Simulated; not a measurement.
# In2Te3 (Imm2) in the unnamed code: band structure with HSE06

Aim: the band structure of In2Te3 with HSE06.

Everything below comes from runs of the unnamed code. Logs are shortened: lines on timing, memory, paths and dates and some standing lists are left out, and cuts for length are marked.

## 1. The crystal as given

Symmetry: Imm2, No. 44, orthorhombic system. Conventional cell: a = 4.474 Å, b = 13.414 Å, c = 6.449 Å, α = 90.00°, β = 90.00°, γ = 90.00°. Around Te (site symmetry m) lie 3 In at 2.86 to 2.89 Å. Te (site symmetry mm2) has 2 In at 2.76 Å as nearest neighbours. In (site symmetry m) is surrounded by 4 Te at 2.76 to 2.89 Å.

The cell is a database's computed one.

## 2. Band structure, HSE06

input reads:

```
crystal:
  lattice:
    - [-2.2370915, 6.706784095, 3.2243583125]
    - [2.2370915, -6.706784095, 3.2243583125]
    - [2.2370915, 6.706784095, -3.2243583125]
  atoms:
    - { symbol: Te, position: [0.370984, 0.0234335, 0.3475505] }
    - { symbol: Te, position: [0.9731835, 0.9731835, 0.0] }
    - { symbol: Te, position: [0.675883, 0.0234335, 0.6524495] }
    - { symbol: In, position: [0.078747, 0.240054, 0.838693] }
    - { symbol: In, position: [0.401361, 0.240054, 0.161307] }
hamiltonian:
  xc: hse06
  pseudopotentials: { kind: paw }
kpoints:
  mp_grid: { grid: [6, 6, 6] }
  band_path:
    path:
      - [[0.0, 0.0, 0.0], [0.2778149864, -0.2778149864, -0.2778149864], [0.0855977026, -0.4700322703, -0.0855977026], [0.0, -0.5, 0.0], [-0.25, -0.25, -0.25], [0.0, 0.0, -0.5], [-0.2778149864, 0.2778149864, -0.7221850136], [-0.5, 0.5, -0.5], [0.0, 0.0, 0.0], [-0.3077827161, -0.3077827161, 0.3077827161], [-0.5, 0.0, 0.0], [-0.25, -0.25, -0.25]]
      - [[-0.0855977026, -0.5299677297, 0.0855977026], [-0.3077827161, -0.3077827161, 0.3077827161]]
      - [[-0.6922172839, 0.3077827161, -0.3077827161], [-0.5, 0.5, -0.5]]
    npoints: 4
scf:
  occupations: { method: fermi_dirac, width: 0.05 }
  n_extra_bands: 12
output:
  forces: true
  stress: true
  eigenvalues: true
  fatbands: false
```

Potentials or basis: unnamed-code PAW.

The program printed:

```text
Warning: output.stress: scf.convergence.dr2_threshold = 1e-7 eV (the SCF's general default) is looser than the 5e-10 eV advised for a printed stress (1e-10 eV for each atom of the cell: 5). What an SCF threshold leaves in a stress goes as its square root, and in the free energy as the threshold itself, and one threshold admits the most on a small cell: of the crystals measured, under no hybrid functional and no lock of the moments, on runs that ended without the residual-converged pass, on stresses that held no estimate of that error, the worst erred by over 100 MPa in a component at 1e-7 eV an atom and by under 5 at 1e-10. Set scf.convergence.dr2_threshold to 5e-10 eV or tighter. The threshold is an SCF's pass mark: one that does not reach it within its budget of iterations ends unconverged, or closes short of it on a stop that the run arms, and scf.convergence.dr2_threshold's page says what that costs each kind of run
Warning: output.stress: scf.exx.energy_threshold = 1e-6 eV is looser than the 5e-8 eV advised for a stress under a hybrid functional (1e-8 eV for each atom of the cell: 5). Every SCF of the exchange loop can meet its threshold on dr2 while the loop round them stops early: no threshold on dr2 bounds what that leaves in the stress. Set scf.exx.energy_threshold to 5e-8 eV or tighter. The threshold is the loop's pass mark: a loop that does not reach it within its budget of cycles ends unconverged, and scf.exx.energy_threshold's page has the law
basis.fft_grid_basis auto: the FFT boxes are laid along the combinations [[1, 1, 0], [0, 1, 1], [0, 0, 1]] of the cell's own vectors, 6.449, 4.474 and 7.771 Å long. The dense box has 45×30×54 points. Along the cell's own vectors, as sized, it would have 54×54×54, 2.16 times as many. Of the 4 symmetry operations that the crystal satisfies within crystal.symmetry.tolerance (time reversal apart; of a slab, those that keep its plane) the dense box along the cell's own vectors carries 4, and the one as laid loses 3 of those. basis.fft_grid_basis: typed keeps the cell's own vectors: state it where this run's energies or levels are differenced outside the engine with another run's, or held beside a run that keeps those vectors.
scf.n_extra_bands = 12 over 37 filled bands (N_el = 74.0): the run solves 49 bands
GPUs: using 1 of 1 available (devices: 1).
Engine: dft, x86_64-unknown-linux-gnu
Pseudopotentials: kind: paw
Pseudopotential: Te, paw, valence charge 16, recommended cutoff 420 eV (normal), Te.paw
Pseudopotential: In, paw, valence charge 13, recommended cutoff 420 eV (normal), In.paw
Functional definition: HSE06
  parameter a = 0.25
  parameter omega = 0.11/bohr
  exchange = pbe_x - a*pbe_x_sr(omega) + a*exact_x_sr(omega)
  correlation = pbe_c
device memory: the entry about to start is reckoned to put 4.7 GiB on a device that reports 42.6 GiB free (of which the cap on the GPU budget leaves the run 18.0 GiB)
GPU FFT provider: cuFFT
GPU libraries: cuBLAS 13.8.2, cuFFT 12.4.0, cuSOLVER 12.3.4
Crystal: 5 atoms, lattice volume = 193.509 Å³
Basis set: ecut = 420 eV, 3759 PW (Γ), FFT grids on a1+a2, a2+a3, a3, exchange–correlation on 90×60×108 points (8 copies of the dense FFT grid, shifted against one another)
Bands: 49, of which v1, the nominal top of the filled ones, is band 37 counted from 1 (36 counted from 0)
Symmetry: 4 space group operations
Space group: Imm2 (ITA 44), of the structure as read, at distance tolerance 5.8e-5 Å
k-points: 46 of 216 (time reversal used)
Non-local potential: Te, projectors of the file, l = 0: 2, l = 1: 2, l = 2: 2, l = 3: 2
Non-local potential: In, projectors of the file, l = 0: 2, l = 1: 2, l = 2: 2, l = 3: 2
PAW form: soft (Blöchl's): semilocal exchange-correlation on the pseudo side does not see the compensation charge
PAW frozen core: Te, regenerated for the run's functional, and the local potential with it (the file was generated under x = pbe(κ = 0.804, μ = 0.2195149727645171), c = pbe(β = 0.06672455060314922))
PAW frozen core: In, regenerated for the run's functional, and the local potential with it (the file was generated under x = pbe(κ = 0.804, μ = 0.2195149727645171), c = pbe(β = 0.06672455060314922))
PAW one-centre angular grid: Te, 590 points (default); XC on 64 Gauss nodes
PAW one-centre angular grid: In, 590 points (default); XC on 64 Gauss nodes
Initial density: superposition of atomic densities (neutral atoms: chi_scale 0, normalization atom), corrected by the library's trained network
Initial wavefunctions: pseudopotential atomic-orbital guess
GPU buffer pool allocated for 72900 grid points (all kernels)
GPU transforms: local potential and band sums: pruned to the plane-wave sphere, on 45×30×54
Functional: x = pbe(κ = 0.804, μ = 0.2195149727645171), c = pbe(β = 0.06672455060314922), warm-up for x = pbe(κ = 0.804, μ = 0.2195149727645171) + 0.25 (exact − pbe) at short range (hse, ω = 0.20786987370883472 Å⁻¹), c = pbe(β = 0.06672455060314922); HSE06 as pw.x's `hse` composes it (authors' and Libxc's form: `xc: wpbeh`)
SCF iter   1: F=—  HF=-32137.118489 eV  |F-HF|=—  |Δ(HF+E_count)|=         —  Δρ=1.37e-3  dr2=1.25e-2  ethr=1.77e-3  ⟨swp⟩=14.8  Hψ=10478  notcnv=5
preconditioner: auto → none  [insulator: Δε(μ)=0.212 eV  Ē_g=13.816 eV  σ=0.050 eV  W_gap=0.72  n_scr=38 (ndim 8)  ℏωp=17.7 eV  f_vac=0.099  D(μ)=0.08/eV (n_scr^D=0)]
[... 38 lines left out ...]
Frozen-core exchange: fock
SCF iter   1: F=—  HF=-32158.531875 eV  |F-HF|=—  |Δ(HF+E_count)|=         —  Δρ=3.36e-5  dr2=3.24e-6  ethr=1.05e-6  ⟨swp⟩=6.5  Hψ=5311  notcnv=0
preconditioner: auto → none  [insulator: Δε(μ)=0.826 eV  Ē_g=15.621 eV  σ=0.050 eV  W_gap=1.00  n_scr=38 (ndim 8)  ℏωp=17.7 eV  f_vac=0.098  D(μ)=0.00/eV (n_scr^D=0)]
SCF iter   2: F=—  HF=-32158.531875 eV  |F-HF|=—  |Δ(HF+E_count)|=   8.20e-8  Δρ=1.16e-5  dr2=3.03e-7  ethr=3.24e-9  ⟨swp⟩=4.0  Hψ=6070  notcnv=0
SCF iter   3: F=—  HF=-32158.531876 eV  |F-HF|=—  |Δ(HF+E_count)|=   5.25e-7  Δρ=7.42e-6  dr2=1.15e-7  ethr=3.16e-10  ⟨swp⟩=6.3  Hψ=6665  notcnv=0  defer=24
SCF iter   4: F=—  HF=-32158.531876 eV  |F-HF|=—  |Δ(HF+E_count)|=   2.82e-8  Δρ=2.60e-6  dr2=9.74e-9  ethr=1.47e-10  ⟨swp⟩=3.2  Hψ=4331  notcnv=0  defer=1
SCF iter   5: F=—  HF=-32158.531876 eV  |F-HF|=—  |Δ(HF+E_count)|=   9.62e-9  Δρ=9.80e-7  dr2=2.74e-9  ethr=1.19e-11  ⟨swp⟩=6.3  Hψ=6428  notcnv=0  defer=43
SCF iter   6: F=-32158.531876 eV  HF=-32158.531876 eV  |F-HF|=1.16e-10  |Δ(HF+E_count)|=  8.00e-10  Δρ=2.26e-7  dr2=1.36e-10  ethr=3.53e-12  ⟨swp⟩=3.6  Hψ=4893  notcnv=0  defer=7
SCF 3 converged in 6 iterations: F = -32158.531876 eV  dr2 = 1.36e-10
  Residual-converged pass: ⟨swp⟩=4.0  Hψ=6016  notcnv=0  max |occ|·‖R‖ = 2.7e-7 eV (tolerance 2.7e-7 eV)  dr2=1.35e-10  dr2_onsite=1.06e-11  max |Δocc| = 2.6e-15
hybrid outer 2: dexx = +7.096e-7 eV, tail = 1.58e-8 eV, Δε = 1.81e-3 eV (about 4.40e-5 eV left of the loop's levels), ΔF = 4.21e-3 eV/Å (tail 4.82e-4)
device memory: the entry about to start is reckoned to put 1.5 GiB on a device that reports 57.1 GiB free (of which the cap on the GPU budget leaves the run 18.0 GiB)
NSCF: frozen V_eff on 55 k-points, pencils in batches of 32, up to order 216
hybrid SCF converged: 2 outer / 12 inner (+10 warm-up), last move |dexx| = 7.10e-7 eV, tail = 1.58e-8 eV
Stability not checked: this state was not tested for a lower state beside it, because the functional holds exact exchange (a hybrid, or Hartree-Fock), whose exchange loop this test does not read (fock_operator; see scf.lower_state_search)
Free energy (F): -32158.531876 eV
Frozen-core exchange: fock
Harris-Foulkes:  -32158.531876 eV  (|F-HF|=1.16e-10)
Internal energy: -32158.531871 eV  (E = F + TS)
E sigma→0 (E₀):  -32158.531873 eV
Entropy (-TS):   -0.000005 eV (-0.001 meV/atom)
Fermi energy:    6.301135 eV
--- Per-component energies (eV) ---
  E_band       = -1193.384950
  E_kinetic    = 1023.104067
  E_local      = -7381.853644  (includes V_loc(G=0)·N_el)
  E_nonlocal   = -199.342657
  E_hartree    = 3887.543599
  E_xc         = -639.816859
  E_vxc        = -406.753026  (∫ρ·V_xc dr)
  E_exx        = -199.893060  (= α·E_x^exact, valence–valence)
  E_paw        = -22283.746276  (= ΣΔE_a)
  E_vpaw       = -1603.841642  (= ΣTr[D̂ρ^β])
  E_aug_tail   = -0.000529  (compensation charges beyond the density's cutoff)
  E_ewald      = -6365.006841
  E_core_change = 0.480329  (= ΣΔE_core)
  E_smearing   = -0.000005  (= −TS)
  E_closure    = -0.000000  (closes the sum)
  Σ components = -32158.531876   (vs F -32158.531876, Δ=0.00e0)
--- Forces (eV/Å), atoms counted from 1 ---
  atom   1  Te     0.00000000    -0.17607205    -0.10423383
  atom   2  Te     0.00000000     0.00000000     0.24549690
  atom   3  Te     0.00000000     0.17607205    -0.10423383
  atom   4  In     0.00000000     0.06342003    -0.01848044
  atom   5  In     0.00000000    -0.06342003    -0.01848044
  max |Σ_I F_I| component: 6.84e-5 eV/Å
--- Stress (GPa, compression-positive) ---
       -1.191944       0.000000       0.000000
        0.000000      -1.402233       0.000000
        0.000000       0.000000      -1.396901
  P = ⅓ Tr σ = -1.3304 GPa (-13.304 kbar)
--- Band table (eV; the first three rows and the last of 46) ---
  k-point 0: bands = ["-33.3519", "-33.3516", "-33.3516", "-33.3515", "-33.2861", "-33.2850", "-33.2740", "-33.2738", "-33.2545", "-33.2541", "-32.6921", "-32.6821", "-32.5180", "-32.4747", "-32.4403", "-10.9230", "-10.9146", "-10.8661", "-10.8570", "-10.8505", "-10.8453", "-10.7966", "-10.7927", "-10.7758", "-10.7757", "-7.0373", "-5.9124", "-5.2248", "-0.5113", "1.1398", "1.9512", "2.4435", "3.4942", "4.0484", "5.1132", "5.1361", "5.7829", "6.6744", "8.2690", "9.4027", "10.1131", "10.1720", "10.2946", "11.6391", "11.7851", "12.7038", "13.1543", "13.1716", "13.6631"]
  k-point 1: bands = ["-33.3518", "-33.3516", "-33.3515", "-33.3515", "-33.2861", "-33.2850", "-33.2740", "-33.2738", "-33.2545", "-33.2540", "-32.6921", "-32.6821", "-32.5180", "-32.4748", "-32.4401", "-10.9267", "-10.9164", "-10.8745", "-10.8534", "-10.8487", "-10.8426", "-10.7963", "-10.7918", "-10.7790", "-10.7760", "-6.8736", "-5.8569", "-5.2247", "-0.5088", "1.0356", "2.1276", "2.6161", "2.9212", "3.4006", "4.7684", "4.8365", "5.1527", "7.6017", "8.9004", "9.5818", "10.0239", "10.1020", "10.4628", "10.9831", "11.4566", "12.6375", "12.9518", "13.1974", "13.8150"]
  k-point 2: bands = ["-33.3517", "-33.3516", "-33.3515", "-33.3512", "-33.2860", "-33.2850", "-33.2740", "-33.2738", "-33.2544", "-33.2539", "-32.6921", "-32.6821", "-32.5180", "-32.4748", "-32.4398", "-10.9348", "-10.9265", "-10.8863", "-10.8486", "-10.8466", "-10.8309", "-10.7949", "-10.7921", "-10.7820", "-10.7777", "-6.4460", "-5.7794", "-5.2715", "-0.5425", "0.4877", "2.3330", "2.5470", "2.8896", "3.2119", "3.9488", "4.1612", "4.6153", "7.8647", "8.4776", "8.8198", "9.4632", "10.5522", "10.8008", "11.3932", "12.0996", "12.3599", "13.0098", "13.6111", "14.5784"]
  k-point 45: bands = ["-33.3519", "-33.3516", "-33.3516", "-33.3515", "-33.2860", "-33.2851", "-33.2740", "-33.2738", "-33.2546", "-33.2540", "-32.6921", "-32.6821", "-32.5180", "-32.4747", "-32.4403", "-10.9341", "-10.9069", "-10.8650", "-10.8549", "-10.8496", "-10.8463", "-10.8026", "-10.7862", "-10.7819", "-10.7695", "-6.7277", "-6.2598", "-5.3829", "-0.2365", "1.1294", "2.9507", "3.2106", "3.2143", "3.8122", "4.0762", "4.4124", "5.8477", "7.3699", "7.8184", "8.1004", "10.0525", "10.1843", "10.5748", "11.5507", "11.6089", "11.7916", "12.7959", "13.5081", "14.0135"]
```

Run time: 10 min. Hardware: 1 × NVIDIA H100 80GB HBM3 with 2 threads of AMD EPYC 7R13 (Zen 3), shared host; peak memory 9.3 GiB.

What came out:

```
Free energy             : -32158.5319 eV
Pressure                : -1.3 GPa
Largest force           : 0.245 eV/Å
Band gap on the k mesh  : 0.83 eV, indirect (least direct gap 0.89 eV)
Band gap along the path : 0.83 eV, indirect (least direct gap 0.89 eV)
```

Forces in eV/Å, atoms in the order of the input:
```
Te   0.000 -0.176 -0.104
Te   0.000  0.000  0.245
Te   0.000  0.176 -0.104
In   0.000  0.063 -0.018
In   0.000 -0.063 -0.018
```

Stress tensor (GPa, compression positive):
```
-1.19  0.00  0.00
 0.00 -1.40  0.00
 0.00  0.00 -1.40
```

Levels at the corners of the path, in eV from the valence-band top:
```tsv
point	band 34	band 35	band 36	band 37	band 38	band 39	band 40	band 41
Γ	-1.80	-0.73	-0.71	-0.06	0.83	2.42	3.55	4.27
X	-2.65	-2.29	-1.63	-1.55	1.58	2.04	2.69	2.90
L	-2.75	-1.80	-1.43	-1.12	1.62	2.57	3.75	4.10
T	-2.76	-1.69	-1.37	-0.89	1.31	2.69	3.87	4.40
W	-2.40	-2.26	-1.46	-0.92	1.84	2.44	4.05	4.20
R	-2.41	-2.30	-1.85	-1.66	1.56	2.32	2.67	3.60
X1	-2.65	-2.29	-1.63	-1.55	1.58	2.04	2.69	2.90
Z	-2.04	-1.77	-1.44	0.00	1.52	1.97	2.25	4.20
Γ	-1.80	-0.73	-0.71	-0.06	0.83	2.42	3.55	4.27
Y	-1.74	-1.51	-1.41	-0.27	1.15	1.63	2.77	4.38
S	-1.91	-1.82	-1.55	-0.35	1.19	2.21	3.39	4.18
W	-2.40	-2.26	-1.46	-0.92	1.84	2.44	4.05	4.20
L1	-2.75	-1.80	-1.43	-1.12	1.62	2.57	3.75	4.10
Y	-1.74	-1.51	-1.41	-0.27	1.15	1.63	2.77	4.38
Y1	-1.74	-1.51	-1.41	-0.27	1.15	1.63	2.77	4.38
Z	-2.04	-1.77	-1.44	0.00	1.52	1.97	2.25	4.20
```

Caveat: spin-orbit coupling is left out, which moves the levels of the heavy elements; the PAW data sets come from PBE, with cores solved anew for the run's functional, which leaves a small shift of forces and pressure; the thresholds are loose for stress.
